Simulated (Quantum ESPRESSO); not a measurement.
Input of a Quantum ESPRESSO 7.5 run:

Contents of pw.in:

```
&CONTROL
  calculation = 'scf'
  prefix = 'pwscf'
  outdir = './tmp'
  pseudo_dir = './pseudo'
  tprnfor = .true.
  tstress = .true.
  disk_io = 'low'
/
&SYSTEM
  ibrav = 0
  nat = 5
  ntyp = 3
  ecutwfc = 45
  ecutrho = 360
  nbnd = 29
  occupations = 'smearing'
  smearing = 'fd'
  degauss = 0.00367493
/
&ELECTRONS
  conv_thr = 1d-09
  electron_maxstep = 120
  mixing_beta = 0.5
/
ATOMIC_SPECIES
Nb    92.9064 nb_lda_v1.uspp.F.UPF
Sr    87.6200 sr_lda_v1.uspp.F.UPF
O     15.9990 o_lda_v1.2.uspp.F.UPF
CELL_PARAMETERS angstrom
   4.0696897567    0.0000000000    0.0000000000
   0.0000000000    4.0696897567    0.0000000000
   0.0000000000    0.0000000000    4.0696897567
ATOMIC_POSITIONS crystal
Nb     0.0000000000    0.0000000000    0.0000000000
Sr     0.5000000000    0.5000000000    0.5000000000
O      0.5000000000    0.0000000000    0.0000000000
O      0.0000000000    0.0000000000    0.5000000000
O      0.0000000000    0.5000000000    0.0000000000
K_POINTS automatic
7 7 7 0 0 0
```

bands.in

```
&CONTROL
  calculation = 'bands'
  prefix = 'pwscf'
  outdir = './tmp'
  pseudo_dir = './pseudo'
  disk_io = 'low'
  verbosity = 'high'
/
&SYSTEM
  ibrav = 0
  nat = 5
  ntyp = 3
  ecutwfc = 45
  ecutrho = 360
  nbnd = 29
  occupations = 'smearing'
  smearing = 'fd'
  degauss = 0.00367493
/
&ELECTRONS
  conv_thr = 1d-08
  electron_maxstep = 120
  mixing_beta = 0.5
  diago_full_acc = .true.
  startingwfc = 'random'
/
ATOMIC_SPECIES
Nb    92.9064 nb_lda_v1.uspp.F.UPF
Sr    87.6200 sr_lda_v1.uspp.F.UPF
O     15.9990 o_lda_v1.2.uspp.F.UPF
CELL_PARAMETERS angstrom
   4.0696897567    0.0000000000    0.0000000000
   0.0000000000    4.0696897567    0.0000000000
   0.0000000000    0.0000000000    4.0696897567
ATOMIC_POSITIONS crystal
Nb     0.0000000000    0.0000000000    0.0000000000
Sr     0.5000000000    0.5000000000    0.5000000000
O      0.5000000000    0.0000000000    0.0000000000
O      0.0000000000    0.0000000000    0.5000000000
O      0.0000000000    0.5000000000    0.0000000000
K_POINTS crystal
60
 0.0000000000  0.0000000000  0.0000000000 1
 0.0000000000  0.0714285714  0.0000000000 1
 0.0000000000  0.1428571429  0.0000000000 1
 0.0000000000  0.2142857143  0.0000000000 1
 0.0000000000  0.2857142857  0.0000000000 1
 0.0000000000  0.3571428571  0.0000000000 1
 0.0000000000  0.4285714286  0.0000000000 1
 0.0000000000  0.5000000000  0.0000000000 1
 0.0714285714  0.5000000000  0.0000000000 1
 0.1428571429  0.5000000000  0.0000000000 1
 0.2142857143  0.5000000000  0.0000000000 1
 0.2857142857  0.5000000000  0.0000000000 1
 0.3571428571  0.5000000000  0.0000000000 1
 0.4285714286  0.5000000000  0.0000000000 1
 0.5000000000  0.5000000000  0.0000000000 1
 0.4545454545  0.4545454545  0.0000000000 1
 0.4090909091  0.4090909091  0.0000000000 1
 0.3636363636  0.3636363636  0.0000000000 1
 0.3181818182  0.3181818182  0.0000000000 1
 0.2727272727  0.2727272727  0.0000000000 1
 0.2272727273  0.2272727273  0.0000000000 1
 0.1818181818  0.1818181818  0.0000000000 1
 0.1363636364  0.1363636364  0.0000000000 1
 0.0909090909  0.0909090909  0.0000000000 1
 0.0454545455  0.0454545455  0.0000000000 1
 0.0000000000  0.0000000000  0.0000000000 1
 0.0357142857  0.0357142857  0.0357142857 1
 0.0714285714  0.0714285714  0.0714285714 1
 0.1071428571  0.1071428571  0.1071428571 1
 0.1428571429  0.1428571429  0.1428571429 1
 0.1785714286  0.1785714286  0.1785714286 1
 0.2142857143  0.2142857143  0.2142857143 1
 0.2500000000  0.2500000000  0.2500000000 1
 0.2857142857  0.2857142857  0.2857142857 1
 0.3214285714  0.3214285714  0.3214285714 1
 0.3571428571  0.3571428571  0.3571428571 1
 0.3928571429  0.3928571429  0.3928571429 1
 0.4285714286  0.4285714286  0.4285714286 1
 0.4642857143  0.4642857143  0.4642857143 1
 0.5000000000  0.5000000000  0.5000000000 1
 0.4545454545  0.5000000000  0.4545454545 1
 0.4090909091  0.5000000000  0.4090909091 1
 0.3636363636  0.5000000000  0.3636363636 1
 0.3181818182  0.5000000000  0.3181818182 1
 0.2727272727  0.5000000000  0.2727272727 1
 0.2272727273  0.5000000000  0.2272727273 1
 0.1818181818  0.5000000000  0.1818181818 1
 0.1363636364  0.5000000000  0.1363636364 1
 0.0909090909  0.5000000000  0.0909090909 1
 0.0454545455  0.5000000000  0.0454545455 1
 0.0000000000  0.5000000000  0.0000000000 1
 0.5000000000  0.5000000000  0.0000000000 1
 0.5000000000  0.5000000000  0.0625000000 1
 0.5000000000  0.5000000000  0.1250000000 1
 0.5000000000  0.5000000000  0.1875000000 1
 0.5000000000  0.5000000000  0.2500000000 1
 0.5000000000  0.5000000000  0.3125000000 1
 0.5000000000  0.5000000000  0.3750000000 1
 0.5000000000  0.5000000000  0.4375000000 1
 0.5000000000  0.5000000000  0.5000000000 1
```

Potentials or basis: GBRV 1.5 LDA.

Run with:

```sh
$ OMP_NUM_THREADS=1 mpirun -n 2 pw.x -nk 2 -in pw.in > pw.out
$ OMP_NUM_THREADS=1 mpirun -n 2 pw.x -nk 2 -in bands.in > bands.out
```

(1) Estimate the pressure.

(2) Estimate the band gap on the k mesh.

Results:

(1) -11.1 GPa.

(2) none (metal or under the smearing width).

Caveat: an odd number of electrons without spin polarisation forces a metal; a magnetic or distorted state may lie lower.

Timing: a run of the LDA band structure behind this (5 atoms in its input) needed 59 s on 2 MPI ranks of Arm Neoverse V2. The host was shared with other jobs, which can slow a run.
